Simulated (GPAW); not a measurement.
# Al2O3 (P1) in GPAW: reference runs

Aim: a first look at Al2O3 with PBE, on the cell as given.

All numbers are computed with GPAW 26.7.0; they aren't measurements. Logs are shortened: lines on timing, memory, paths and dates and some standing lists are left out, and cuts for length are marked. The log counts tension as positive stress, the text compression.

### Step 1. The cell of the first run

The typed cell holds 10 atoms: a = 2.884 Å, b = 4.996 Å, c = 9.772 Å, α = 104.81°, β = 98.49°, γ = 90.00°.

The cell comes from a database or a generator and needn't be the stable form of this composition.

### Step 2. Single point, PBE (all O atoms moved 0.3 Å in one direction)

File run.py:

```python
from ase import Atoms
from ase.dft.bandgap import bandgap
from ase.io import write
from ase.units import Bohr, GPa
from gpaw import GPAW, PW
from gpaw.elf import elf_from_dft_calculation

atoms = Atoms(['Al', 'Al', 'Al', 'Al', 'O', 'O', 'O', 'O', 'O', 'O'],
              cell=[[-2.88432495, 0.0, 0.0],
                    [0.0, 4.99579736, 0.0],
                    [1.44216247, -2.49789868, -9.33675446]],
              scaled_positions=[[0.96652374, 0.9173688, 0.83760771],
                                [0.46652374, 0.4173688, 0.83760771],
                                [0.61651607, 0.56736113, 0.13759237],
                                [0.11651607, 0.06736113, 0.13759237],
                                [0.86116161, 0.2272649, 0.78594972],
                                [0.36116161, 0.7272649, 0.78594972],
                                [0.47232006, 0.17175669, 0.00826664],
                                [0.97232006, 0.67175669, 0.00826664],
                                [0.58347853, 0.94958182, 0.23058356],
                                [0.08347853, 0.44958182, 0.23058356]],
              pbc=True)

calc = GPAW(mode=PW(800),
            xc='PBE',
            kpts={'size': (9, 6, 3), 'gamma': True},
            occupations={'name': 'fermi-dirac', 'width': 0.05},
            nbands=44,
            convergence={'density': 1e-05, 'energy': 1e-05},
            maxiter=150,
            txt='gpaw.txt')
atoms.calc = calc
energy = atoms.get_potential_energy()
forces = atoms.get_forces()
stress = atoms.get_stress()
calc.write('gs.gpw')
write('result.traj', atoms)
print(f'Energy: {energy:.6f} eV')
print('Forces (eV/A):')
print(forces.round(4))
print('Stress (GPa):', (stress / GPa).round(3))
print('Fermi level:', round(calc.get_fermi_level(), 4), 'eV')
print(f'Gap: {bandgap(calc)[0]:.4f} eV, direct: {bandgap(calc, direct=True)[0]:.4f} eV')

# fields on the real-space grid
write('density.cube', atoms, data=calc.get_pseudo_density() * Bohr**3)
write('potential.cube', atoms, data=calc.get_electrostatic_potential())
write('elf.cube', atoms, data=elf_from_dft_calculation(calc).data)
```

Potentials or basis: GPAW PAW data sets (gpaw-data 1.2.1), pw.

The run is started by

```sh
> OMP_NUM_THREADS=1 python run.py
```

gpaw.txt:

```text
__  _  _
 | _ |_)|_||  |
 |__||  | ||/\| - 26.7.0

Input parameters:
  mode=PW(ecut=800.0),
  convergence={'density': 1e-05, 'energy': 1e-05},
  kpts=MonkhorstPack(size=(9, 6, 3), gamma=True),
  maxiter=150,
  nbands=44,
  occupations=Occupations(name='fermi-dirac', width=0.05),
  xc=XC(name='PBE')

Diagonalizing LCAO Hamiltonian
Converting LCAO to pw mode

          O

            OlO

              AlO

            Al  O

           O  Al

Atoms  # Å, Bohr magnetons
|   | symbol |         x |         y |         z |    initial magnetic moments |
|---|--------|-----------|-----------|-----------|-----------------------------|
| 0 |     Al | -1.579802 |  2.490729 | -7.820538 | ( 0.0000,  0.0000,  0.0000) |
| 1 |     Al | -0.137640 | -0.007169 | -7.820538 | ( 0.0000,  0.0000,  0.0000) |
| 2 |     Al | -1.579802 |  2.490729 | -1.284666 | ( 0.0000,  0.0000,  0.0000) |
| 3 |     Al | -0.137640 | -0.007169 | -1.284666 | ( 0.0000,  0.0000,  0.0000) |
| 4 |      O | -1.350403 | -0.827853 | -7.338220 | ( 0.0000,  0.0000,  0.0000) |
| 5 |      O |  0.091760 |  1.670045 | -7.338220 | ( 0.0000,  0.0000,  0.0000) |
| 6 |      O | -1.350403 |  0.837412 | -0.077184 | ( 0.0000,  0.0000,  0.0000) |
| 7 |      O | -2.792565 |  3.335311 | -0.077184 | ( 0.0000,  0.0000,  0.0000) |
| 8 |      O | -1.350403 |  4.167944 | -2.152902 | ( 0.0000,  0.0000,  0.0000) |
| 9 |      O |  0.091760 |  1.670045 | -2.152902 | ( 0.0000,  0.0000,  0.0000) |

Unit cell  # Å
| periodic |         x |         y |         z |  lengths |     angles |
|----------|-----------|-----------|-----------|----------|------------|
|      yes | -2.884325 |  0.000000 |  0.000000 | 2.884325 | 104.810020 |
|      yes |  0.000000 |  4.995797 |  0.000000 | 4.995797 |  98.486669 |
|      yes |  1.442162 | -2.497899 | -9.336754 | 9.772119 |  90.000000 |

Number of symmetries: 1
Symmetry operations  # r_c * U_cc + t_c -> r_c
|   | kind |            matrix            |
|---|------|------------------------------|
| 0 |  E   |  1, 0, 0,  0, 1, 0,  0, 0, 1 |

BZ-sampling:
  Number of BZ points: 162
  Number of IBZ points: 82

  Monkhorst-Pack size: [9, 6, 3]
  Monkhorst-Pack shift: [0.0, 0.08333333333333333, 0.0]

K-points  # in reciprocal-cell coordinates
|     |                                coordinates |     weight |
|-----|--------------------------------------------|------------|
|   0 | (  0.00000000,   0.00000000,   0.00000000) | 0.00617284 |
|   1 | (  0.00000000,   0.00000000,   0.33333333) | 0.01234568 |
|   2 | (  0.00000000,   0.16666667,  -0.33333333) | 0.01234568 |
|   3 | (  0.00000000,   0.16666667,   0.00000000) | 0.01234568 |
|   4 | (  0.00000000,   0.16666667,   0.33333333) | 0.01234568 |
|   5 | (  0.00000000,   0.33333333,  -0.33333333) | 0.01234568 |
|   6 | (  0.00000000,   0.33333333,   0.00000000) | 0.01234568 |
|   7 | (  0.00000000,   0.33333333,   0.33333333) | 0.01234568 |
|   8 | (  0.00000000,   0.50000000,   0.00000000) | 0.00617284 |
|   9 | (  0.00000000,   0.50000000,   0.33333333) | 0.01234568 |
| ... |                                            |            |
|  81 | (  0.44444444,   0.50000000,   0.33333333) | 0.01234568 |

Plane wave coefficients: 6951
Cutoff: 800.0 eV

Spin-components: 1 (collinear spins)
Bands:           44
Projectors:      50
Spin-degeneracy: 2
Datatype:        complex128

Parallelization:
  kpt:    1
  domain: 1
  band:   1

Density:
  Valence electrons: 48.0
  Components: 1
  Grid points: [20 35 64]
  Charge: 0.0  # |e|

Potential:
  Grid points: [20 35 64]

species:
  Al:
    name:    Aluminium
    Z:       13.0
    valence: 3
    core:    10
    charge:  0.0  # [|e|]
    compensation charges:
      type: gauss
      rc: 0.34  # [Å]
      lmax: 2
    cutoffs:
      filter: 1.91  # [Å]
      core: 2.36  # [Å]
    projectors
    | kind |    occ | energy [eV] | rcut [Å] |
    |------|--------|-------------|----------|
    |   3s |  2.000 |      -7.753 |    1.085 |
    |   3p |  1.000 |      -2.712 |    1.085 |
    |    s |        |      19.459 |    1.085 |
    |    p |        |      24.499 |    1.085 |
    |    d |        |       0.000 |    1.085 |

    Using partial waves for Al as LCAO basis

  O:
    name:    Oxygen
    Z:       8.0
    valence: 6
    core:    2
    charge:  0.0  # [|e|]
    compensation charges:
      type: gauss
      rc: 0.21  # [Å]
      lmax: 2
    cutoffs:
      filter: 1.17  # [Å]
      core: 0.83  # [Å]
    projectors
    | kind |    occ | energy [eV] | rcut [Å] |
    |------|--------|-------------|----------|
    |   2s |  2.000 |     -23.961 |    0.688 |
    |   2p |  4.000 |      -9.029 |    0.598 |
    |    s |        |       3.251 |    0.688 |
    |    p |        |      18.182 |    0.598 |
    |    d |        |       0.000 |    0.619 |

    Using partial waves for O as LCAO basis

Reference energy: -38658.806866  # eV

eigensolver:
  PPCG
  Converge bands: occupied
  niter=2

density mixing:
  MSR1-Mixer
  Pratt-step length: 0.05
  Maximum mixing coefficient: 0.75
  Old densities: 10
  SVD Regularization: 0.005
  Good broyden scale: 1.0
  Trust region scale: 1.0
  Backstep threshold: 4.0
  History deletion threshold: 6.0
  Fourier metric: weight=20.0, sigma=0.015

occupation numbers:
  Fermi-Dirac:
    width: 0.0500  # eV

poisson solver:
  ecut: 6400.0  # eV

xc functional:
  name: PBE with 2 nearest neighbor stencil

convergence criteria:
[... 6 lines left out ...]
|iter     | |      energy | eigst |  dens |
|---------|-|-------------|-------|-------|
|iter:   1| |  -79.250527 | +0.36 |       |
|iter:   2| |  -76.995681 | -1.71 | -0.68 |
|iter:   3| |  -70.210507 | -0.79 | -0.74 |
|iter:   4| |  -70.247711 | -2.28 | -1.29 |
|iter:   5| |  -70.259344 | -2.71 | -1.58 |
|iter:   6| |  -70.265055 | -3.35 | -1.84 |
|iter:   7| |  -70.265452 | -4.87 | -2.72 |
|iter:   8| |  -70.265468c| -6.05 | -3.26 |
|iter:   9| |  -70.265465c| -6.66 | -3.72 |
|iter:  10| |  -70.265466c| -7.84c| -4.18 |
|iter:  11| |  -70.265466c| -8.25c| -4.94 |
|iter:  12| |  -70.265466c| -8.75c| -5.31c|

Converged in 12 steps
Energy contributions relative to reference atoms: (reference = -38658.806866)

Energy contributions:
  Kinetic:         103.901486
  Coulomb:         -91.374411
  Zero:              1.363619
  External:          0.000000
  Xc:              -84.156160
  Entropy:          -0.000000
  Spinorbit:         0.000000
  ----------------------------
  Free energy:     -70.265466
  Extrapolated:    -70.265466

dipole moment: (-13.470754, 18.601434, 45.246713)  # |e|*Ang

Fermi level: 3.804
Eigenvalues  # (at kpt = [0.000, 0.000, 0.000])
| band index |      eig [eV] | occ [0-2] |
|------------|---------------|-----------|
|          0 |       -19.223 |     2.000 |
|        ... |               |           |
|         16 |        -0.222 |     2.000 |
|         17 |        -0.160 |     2.000 |
|         18 |         0.385 |     2.000 |
|         19 |         1.539 |     2.000 |
|         20 |         1.833 |     2.000 |
|         21 |         2.025 |     2.000 |
[... 8 lines left out ...]
|         30 |        10.539 |     0.000 |
|         31 |        11.225 |     0.000 |
|        ... |               |           |
|         43 |        16.952 |     0.000 |

Gap: 2.398 eV
Transition (v -> c):
  (s=0, k=0, n=23, [0.00, 0.00, 0.00]) -> (s=0, k=0, n=24, [0.00, 0.00, 0.00])
No difference between direct/indirect transitions

Forces  # eV/Ang
|        x |        y |        z |
|----------|----------|----------|
|  6.82336 |  3.30113 | -4.54640 |  # Al   0
|  6.82336 |  3.30113 | -4.54640 |  # Al   1
|  2.83796 |  0.99081 | -3.03168 |  # Al   2
|  2.83794 |  0.99084 | -3.03169 |  # Al   3
| -7.00611 | -3.26122 |  3.82763 |  # O    4
| -7.00612 | -3.26127 |  3.82763 |  # O    5
| -0.16430 |  0.10815 |  2.50502 |  # O    6
| -0.16429 |  0.10811 |  2.50501 |  # O    7
| -2.49071 | -1.13892 |  1.24553 |  # O    8
| -2.49068 | -1.13875 |  1.24549 |  # O    9

Stress tensor  # eV/Ang^3
|         x |         y |         z |
|-----------|-----------|-----------|
| -0.115915 | -0.114221 |  0.028652 |
| -0.114221 | -0.064855 |  0.005091 |
|  0.028652 |  0.005091 | -0.018709 |

# Writing to gs.gpw (mode='')
```

Wall time 8.5 min (1 thread of Arm Neoverse V1, shared host); peak memory 0.79 GiB.

Results:

```yaml
Free_energy: -70.2655 eV
Pressure: 10.7 GPa
Largest_force: 8.839 eV/Å
Band_gap_on_the_k_mesh: 2.40 eV
```

Forces on the atoms (eV/Å):
```
Al   6.823  3.301 -4.546
Al   6.823  3.301 -4.546
Al   2.838  0.991 -3.032
Al   2.838  0.991 -3.032
O   -7.006 -3.261  3.828
O   -7.006 -3.261  3.828
O   -0.164  0.108  2.505
O   -0.164  0.108  2.505
O   -2.491 -1.139  1.246
O   -2.491 -1.139  1.245
```

Caveat: an odd mesh through Γ misses points on the zone boundary, where band edges often lie; forces of over 1 eV/Å show positions far from the minimum, so gaps and moduli don't describe the material at rest.
